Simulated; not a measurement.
# Hf3N4: convergence and cost

Aim, for Hf3N4: sweep the k-point mesh, then see how the k-point mesh shifted by half a step moves the results.

Program: an electronic-structure code. Level of theory: DFT PBE, scalar-relativistic, plane waves, PAW. These are calculated values, not measurements.

1 further run of the same task is left out (set aside as unsound or not needed). Runs told in other sessions of the task aren't counted.

### Step 1. The system as given

It takes space group R-3m (No. 166, trigonal). The conventional cell has a = 3.409 Å, b = 3.409 Å, c = 25.235 Å, α = 90.00°, β = 90.00°, γ = 120.00°. Hf (site symmetry 3m) is surrounded by 7 N at 2.04 to 2.59 Å. Hf (site symmetry -3m) has 6 N at 2.27 Å in its first shell of neighbours. N (site symmetry 3m) is surrounded by 6 Hf at 2.27 to 2.59 Å. N (site symmetry 3m) has 4 Hf at 2.04 to 2.26 Å in its first shell of neighbours.

As a file:

```xyz
7
Lattice="1.7046 0.9841 8.4116 -1.7046 0.9841 8.4116 0.0000 -1.9683 8.4116" Properties=species:S:1:pos:R:3 pbc="T T T"
Hf    0.0000    0.0000    5.6019
Hf    0.0000    0.0000   19.6329
Hf    0.0000    0.0000    0.0000
N     0.0000    0.0000   15.6931
N     0.0000    0.0000   21.8972
N     0.0000    0.0000    3.3376
N     0.0000    0.0000    9.5416
```

Source of the structure: the Materials Project (structure only). It is taken as it stands there.

### Step 2. The base run, which the others are set against

input.yaml

```yaml
crystal:
  lattice:
    - [1.7045948734, 0.984148309, 8.4115924527]
    - [-1.7045948734, 0.984148309, 8.4115924527]
    - [0.0, -1.9682966181, 8.4115924527]
  atoms:
    - { symbol: Hf, position: [0.221991, 0.221991, 0.221991] }
    - { symbol: Hf, position: [0.778009, 0.778009, 0.778009] }
    - { symbol: Hf, position: [0.0, 0.0, 0.0] }
    - { symbol: "N", position: [0.621885, 0.621885, 0.621885] }
    - { symbol: "N", position: [0.867737, 0.867737, 0.867737] }
    - { symbol: "N", position: [0.132263, 0.132263, 0.132263] }
    - { symbol: "N", position: [0.378115, 0.378115, 0.378115] }
basis:
  ecutwfc: 420
kpoints:
  mp_grid: { grid: [12, 12, 12] }
hamiltonian:
  xc: pbe
scf:
  occupations: { method: gaussian, width: 0.02 }
output:
  forces: true
  stress: true
  eigenvalues: true
  populations: true
  write_density: true
  write_potential: true
  elf: true
  volumetric_format: npy
```

Its results, from an earlier run: -6958.6700 eV/atom at zero smearing, pressure 1.59 GPa, largest force 0.069 eV/Å, gap on the mesh 1.10 eV, in 8 SCF cycles and 73 s.

### Step 3. K-point mesh set to 1×1×1

Changes to input.yaml since step 2:

```diff
@@ -16,3 +16,3 @@
 kpoints:
-  mp_grid: { grid: [12, 12, 12] }
+  mp_grid: { grid: [1, 1, 1] }
 hamiltonian:
@@ -25,6 +25 @@
   eigenvalues: true
-  populations: true
-  write_density: true
-  write_potential: true
-  elf: true
-  volumetric_format: npy
```

On the command line:

```console
$ dft run input.yaml --threads 2 --pin off --max-ram 5120MiB --backend cpu --events-out ev --progress --plain --runs-dir out
```

What it wrote, cut to the lines that bear on the results:

```text
Warning: RAYON_NUM_THREADS=2 ignored (pool sized by the plan → 2); use --threads N
[...]
Pseudopotentials: kind: paw
Pseudopotential: Hf, paw, valence charge 26, recommended cutoff 420 eV (normal), Hf.paw
Pseudopotential: N, paw, valence charge 5, recommended cutoff 420 eV (normal), N.paw
Functional definition: PBE
[...]
Crystal: 7 atoms, lattice volume = 84.666 Å³
Basis set: ecut = 420 eV, 1679 PW (Γ), FFT grids on a1−a3, a2−a3, a3, exchange–correlation on 48×48×120 points (8 copies of the dense FFT grid, shifted against one another)
Bands: 59, of which v1, the nominal top of the filled ones, is band 49 counted from 1 (48 counted from 0)
Symmetry: 12 space group operations
Space group: R-3m (ITA 166), of the structure as read, at distance tolerance 4.4e-5 Å
k-points: 1
[...]
SCF iter   1: F=—  HF=-48709.672282 eV  |F-HF|=—  |Δ(HF+E_count)|=         —  Δρ=6.50e-2  dr2=4.52e0  ethr=1.77e-3  ⟨swp⟩=6.0  Hψ=182  notcnv=0
[...]
SCF iter  11: F=-48708.670392 eV  HF=-48708.670391 eV  |F-HF|=2.65e-8  |Δ(HF+E_count)|=   3.59e-7  Δρ=9.25e-6  dr2=9.20e-8  ethr=1.02e-10  ⟨swp⟩=5.0  Hψ=281  notcnv=0
[...]
SCF converged after 11 iterations
Free energy (F): -48708.670392 eV
[...]
E sigma→0 (E₀):  -48708.670392 eV
Fermi energy:    20.196413 eV
[...]
--- Forces (eV/Å), atoms counted from 1 ---
  atom   1  Hf    -0.00000000     0.00000000    -4.52494854
  atom   2  Hf    -0.00000000    -0.00000000     4.52494854
  atom   3  Hf     0.00000000    -0.00000000     0.00000000
  atom   4  N      0.00000000    -0.00000000     4.31180022
  atom   5  N     -0.00000000    -0.00000000     2.42781762
  atom   6  N      0.00000000     0.00000000    -2.42781762
  atom   7  N     -0.00000000     0.00000000    -4.31180022
[...]
--- Stress (GPa, compression-positive) ---
       -6.835451      -0.000000       0.000000
        0.000000      -6.835451       0.000000
        0.000000       0.000000     -13.999228
  P = ⅓ Tr σ = -9.2234 GPa (-92.234 kbar)
--- Band table (eV) ---
[...]
```

It took 2.1 s on 2 threads of Intel Xeon at 2.50GHz (Skylake/Cascade Lake), shared host; peak memory 0.32 GiB.

Read-out: -6958.3815 eV/atom at zero smearing, pressure -9.22 GPa, largest force 4.525 eV/Å and a gap of 1.16 eV on the mesh.

### Step 4. K-point mesh set to 3×3×3

Changes to input.yaml since step 3:

```diff
@@ -16,3 +16,3 @@
 kpoints:
-  mp_grid: { grid: [1, 1, 1] }
+  mp_grid: { grid: [3, 3, 3] }
 hamiltonian:
```

On the command line:

```console
$ dft run input.yaml --threads 2 --pin off --max-ram 5120MiB --backend cpu --events-out ev --progress --plain --runs-dir out
```

What it wrote, cut to the lines that bear on the results:

```text
Warning: RAYON_NUM_THREADS=2 ignored (pool sized by the plan → 2); use --threads N
[...]
[... 4 set-up lines as earlier in the session ...]
[...]
Crystal: 7 atoms, lattice volume = 84.666 Å³
Basis set: ecut = 420 eV, 1679 PW (Γ), FFT grids on a1−a3, a2−a3, a3, exchange–correlation on 48×48×120 points (8 copies of the dense FFT grid, shifted against one another)
Bands: 59, of which v1, the nominal top of the filled ones, is band 49 counted from 1 (48 counted from 0)
[... 2 set-up lines as earlier in the session ...]
k-points: 6 of 27
[...]
SCF iter   1: F=—  HF=-48710.641323 eV  |F-HF|=—  |Δ(HF+E_count)|=         —  Δρ=6.24e-3  dr2=6.60e-2  ethr=1.77e-3  ⟨swp⟩=5.5  Hψ=1053  notcnv=0  defer=3
[...]
SCF iter   9: F=-48710.629158 eV  HF=-48710.629158 eV  |F-HF|=1.79e-9  |Δ(HF+E_count)|=   1.30e-7  Δρ=2.70e-6  dr2=7.30e-9  ethr=1.02e-10  ⟨swp⟩=3.0  Hψ=1491  notcnv=0
[...]
SCF converged after 9 iterations
Free energy (F): -48710.629158 eV
[...]
E sigma→0 (E₀):  -48710.629158 eV
Fermi energy:    19.507203 eV
[...]
--- Forces (eV/Å), atoms counted from 1 ---
  atom   1  Hf     0.00000000    -0.00000000     0.03779462
  atom   2  Hf    -0.00000000     0.00000000    -0.03779462
  atom   3  Hf     0.00000000     0.00000000     0.00000000
  atom   4  N      0.00000000     0.00000000    -0.03411377
  atom   5  N     -0.00000000    -0.00000000     0.04616849
  atom   6  N      0.00000000     0.00000000    -0.04616849
  atom   7  N     -0.00000000    -0.00000000     0.03411377
[...]
--- Stress (GPa, compression-positive) ---
        1.861871       0.000000       0.000000
        0.000000       1.861871       0.000000
        0.000000       0.000000       0.996013
  P = ⅓ Tr σ = 1.5733 GPa (15.733 kbar)
--- Band table (eV; the first three rows and the last of 6) ---
[...]
```

Wall time 3.6 s (2 threads of Intel Xeon at 2.50GHz (Skylake/Cascade Lake), shared host); peak memory 0.39 GiB.

Read-out: -6958.6613 eV/atom at zero smearing, pressure 1.57 GPa, largest force 0.046 eV/Å and a gap of 1.33 eV on the mesh.

### Step 5. K-point mesh set to 6×6×6

Changes to input.yaml since step 4:

```diff
@@ -16,3 +16,3 @@
 kpoints:
-  mp_grid: { grid: [3, 3, 3] }
+  mp_grid: { grid: [6, 6, 6] }
 hamiltonian:
```

On the command line:

```console
$ dft run input.yaml --threads 2 --pin off --max-ram 5120MiB --backend cpu --events-out ev --progress --plain --runs-dir out
```

What it wrote, cut to the lines that bear on the results:

```text
Warning: RAYON_NUM_THREADS=2 ignored (pool sized by the plan → 2); use --threads N
[...]
[... 4 set-up lines as earlier in the session ...]
[...]
Crystal: 7 atoms, lattice volume = 84.666 Å³
Basis set: ecut = 420 eV, 1679 PW (Γ), FFT grids on a1−a3, a2−a3, a3, exchange–correlation on 48×48×120 points (8 copies of the dense FFT grid, shifted against one another)
Bands: 59, of which v1, the nominal top of the filled ones, is band 49 counted from 1 (48 counted from 0)
[... 2 set-up lines as earlier in the session ...]
k-points: 32 of 216
[...]
SCF iter   1: F=—  HF=-48710.694725 eV  |F-HF|=—  |Δ(HF+E_count)|=         —  Δρ=5.25e-3  dr2=4.89e-2  ethr=1.77e-3  ⟨swp⟩=5.3  Hψ=5545  notcnv=0  defer=14
[...]
SCF iter   8: F=-48710.686963 eV  HF=-48710.686963 eV  |F-HF|=7.25e-8  |Δ(HF+E_count)|=   3.57e-8  Δρ=1.05e-5  dr2=7.29e-8  ethr=1.02e-10  ⟨swp⟩=7.7  Hψ=7806  notcnv=0
[...]
SCF converged after 8 iterations
Free energy (F): -48710.686963 eV
[...]
E sigma→0 (E₀):  -48710.686963 eV
Fermi energy:    19.387442 eV
[...]
--- Forces (eV/Å), atoms counted from 1 ---
  atom   1  Hf     0.00000000    -0.00000000     0.07094091
  atom   2  Hf    -0.00000000     0.00000000    -0.07094091
  atom   3  Hf     0.00000000     0.00000000    -0.00000000
  atom   4  N      0.00000000     0.00000000    -0.03005907
  atom   5  N     -0.00000000     0.00000000    -0.01144093
  atom   6  N      0.00000000    -0.00000000     0.01144093
  atom   7  N     -0.00000000    -0.00000000     0.03005907
[...]
--- Stress (GPa, compression-positive) ---
        1.556710       0.000000       0.000000
        0.000000       1.556710      -0.000000
        0.000000      -0.000000       1.665054
  P = ⅓ Tr σ = 1.5928 GPa (15.928 kbar)
--- Band table (eV; the first three rows and the last of 32) ---
[...]
```

It took 11 s on 2 threads of Intel Xeon at 2.50GHz (Skylake/Cascade Lake), shared host; peak memory 0.47 GiB.

This run gives -6958.6696 eV/atom at zero smearing, pressure 1.59 GPa, largest force 0.071 eV/Å and a gap of 1.10 eV on the mesh.

### Step 6. K-point mesh set to 18×18×18

Changes to input.yaml since step 5:

```diff
@@ -16,3 +16,3 @@
 kpoints:
-  mp_grid: { grid: [6, 6, 6] }
+  mp_grid: { grid: [18, 18, 18] }
 hamiltonian:
```

On the command line:

```console
$ dft run input.yaml --threads 2 --pin off --max-ram 5120MiB --backend cpu --events-out ev --progress --plain --runs-dir out
```

What it wrote, cut to the lines that bear on the results:

```text
Warning: RAYON_NUM_THREADS=2 ignored (pool sized by the plan → 2); use --threads N
[...]
[... 4 set-up lines as earlier in the session ...]
[...]
Crystal: 7 atoms, lattice volume = 84.666 Å³
Basis set: ecut = 420 eV, 1679 PW (Γ), FFT grids on a1−a3, a2−a3, a3, exchange–correlation on 48×48×120 points (8 copies of the dense FFT grid, shifted against one another)
Bands: 59, of which v1, the nominal top of the filled ones, is band 49 counted from 1 (48 counted from 0)
[... 2 set-up lines as earlier in the session ...]
k-points: 580 of 5832
[...]
SCF iter   1: F=—  HF=-48710.697477 eV  |F-HF|=—  |Δ(HF+E_count)|=         —  Δρ=5.22e-3  dr2=4.91e-2  ethr=1.77e-3  ⟨swp⟩=5.2  Hψ=100381  notcnv=0  defer=298
[...]
SCF iter   8: F=-48710.689733 eV  HF=-48710.689733 eV  |F-HF|=5.05e-8  |Δ(HF+E_count)|=   3.18e-8  Δρ=1.03e-5  dr2=6.89e-8  ethr=1.02e-10  ⟨swp⟩=7.9  Hψ=139686  notcnv=0
[...]
SCF converged after 8 iterations
Free energy (F): -48710.689733 eV
[...]
E sigma→0 (E₀):  -48710.689733 eV
Fermi energy:    19.387071 eV
[...]
--- Forces (eV/Å), atoms counted from 1 ---
  atom   1  Hf     0.00000000    -0.00000000     0.06944279
  atom   2  Hf    -0.00000000     0.00000000    -0.06944279
  atom   3  Hf     0.00000000    -0.00000000    -0.00000000
  atom   4  N      0.00000000     0.00000000    -0.02964798
  atom   5  N     -0.00000000     0.00000000    -0.01331087
  atom   6  N      0.00000000    -0.00000000     0.01331087
  atom   7  N     -0.00000000    -0.00000000     0.02964798
[...]
--- Stress (GPa, compression-positive) ---
        1.541324       0.000000       0.000000
        0.000000       1.541324      -0.000000
        0.000000      -0.000000       1.691070
  P = ⅓ Tr σ = 1.5912 GPa (15.912 kbar)
--- Band table (eV; the first three rows and the last of 580) ---
[...]
```

Wall time 2.4 min (2 threads of Intel Xeon at 2.50GHz (Skylake/Cascade Lake), shared host); peak memory 1.9 GiB.

Read-out: -6958.6700 eV/atom at zero smearing, pressure 1.59 GPa, largest force 0.069 eV/Å and a gap of 1.10 eV on the mesh.

### Step 7. Summary: the k-point mesh

Energies are per atom, extrapolated to zero smearing, and count from the run at 18×18×18. Pressure is positive in compression.

| mesh | ΔE (meV/atom) | pressure (GPa) | largest change of a force component (eV/Å) | gap on the mesh (eV) | irreducible points | SCF cycles | CPU time |
| --- | --- | --- | --- | --- | --- | --- | --- |
| 1×1×1 | 288 | -9.22 | 4.594 | 1.156 | 1 | 11 | 2.7 s |
| 3×3×3 | 8.65 | 1.57 | 0.059 | 1.330 | 6 | 9 | 5.5 s |
| 6×6×6 | 0.40 | 1.59 | 0.002 | 1.105 | 32 | 8 | 19 s |
| 12×12×12 | 0.00 | 1.59 | 0.000 | 1.105 | 189 | 8 | 2.4 min |
| 18×18×18 | 0.00 | 1.59 | 0.000 | 1.105 | 580 | 8 | 4.8 min |

CPU times come from a shared host, so they are rough.

### Step 8. K-point mesh shifted by half a step: 6×6×6

Changes to input.yaml since step 6:

```diff
@@ -16,3 +16,3 @@
 kpoints:
-  mp_grid: { grid: [18, 18, 18] }
+  mp_grid: { grid: [6, 6, 6], shift: [0.5, 0.5, 0.5] }
 hamiltonian:
```

On the command line:

```console
$ dft run input.yaml --threads 2 --pin off --max-ram 5120MiB --backend cpu --events-out ev --progress --plain --runs-dir out
```

What it wrote, cut to the lines that bear on the results:

```text
Warning: RAYON_NUM_THREADS=2 ignored (pool sized by the plan → 2); use --threads N
[...]
[... 4 set-up lines as earlier in the session ...]
[...]
Crystal: 7 atoms, lattice volume = 84.666 Å³
Basis set: ecut = 420 eV, 1679 PW (Γ), FFT grids on a1−a3, a2−a3, a3, exchange–correlation on 48×48×120 points (8 copies of the dense FFT grid, shifted against one another)
Bands: 59, of which v1, the nominal top of the filled ones, is band 49 counted from 1 (48 counted from 0)
[... 2 set-up lines as earlier in the session ...]
k-points: 28 of 216
[...]
SCF iter   1: F=—  HF=-48710.694545 eV  |F-HF|=—  |Δ(HF+E_count)|=         —  Δρ=5.24e-3  dr2=4.89e-2  ethr=1.77e-3  ⟨swp⟩=5.2  Hψ=4849  notcnv=0  defer=16
[...]
SCF iter   8: F=-48710.686780 eV  HF=-48710.686780 eV  |F-HF|=7.03e-8  |Δ(HF+E_count)|=   3.79e-8  Δρ=1.05e-5  dr2=7.38e-8  ethr=1.02e-10  ⟨swp⟩=8.2  Hψ=6857  notcnv=0
[...]
SCF converged after 8 iterations
Free energy (F): -48710.686780 eV
[...]
E sigma→0 (E₀):  -48710.686780 eV
Fermi energy:    19.373561 eV
[...]
--- Forces (eV/Å), atoms counted from 1 ---
  atom   1  Hf     0.00000000    -0.00000000     0.07089788
  atom   2  Hf    -0.00000000     0.00000000    -0.07089788
  atom   3  Hf     0.00000000     0.00000000     0.00000000
  atom   4  N      0.00000000     0.00000000    -0.03005772
  atom   5  N     -0.00000000     0.00000000    -0.01139306
  atom   6  N      0.00000000    -0.00000000     0.01139306
  atom   7  N     -0.00000000    -0.00000000     0.03005772
[...]
--- Stress (GPa, compression-positive) ---
        1.556930       0.000000       0.000000
        0.000000       1.556930      -0.000000
        0.000000      -0.000000       1.665897
  P = ⅓ Tr σ = 1.5933 GPa (15.933 kbar)
--- Band table (eV; the first three rows and the last of 28) ---
[...]
```

It took 8.2 s on 2 threads of Intel Xeon at 2.50GHz (Skylake/Cascade Lake), shared host; peak memory 0.46 GiB.

This run gives -6958.6695 eV/atom at zero smearing, pressure 1.59 GPa, largest force 0.071 eV/Å and a gap of 1.18 eV on the mesh.

### Step 9. Results

| quantity | value |
| --- | --- |
| k-point mesh: within 10 and 1 meV/atom of 18×18×18 from | 3×3×3; 6×6×6 |
| k-point mesh shifted by half a step: 6×6×6 | pressure 1.6 GPa, gap on the mesh 1.18 eV |

**Reading.** In the sweep of the k-point mesh, 6×6×6 already comes within 1 meV/atom of the reference, and so do all later runs, at about 0.067 of the reference's time. That is measured against the best run here, which may itself be short of the limit. A mesh shows the true gap only if it holds both band edges, so the gap need not fall steadily as the mesh grows. The energy moves one way along this series. Forces stay within 0.01 eV/Å of the reference from 6×6×6 on. These runs have no spin-orbit coupling; with Hf it would split and shift bands.
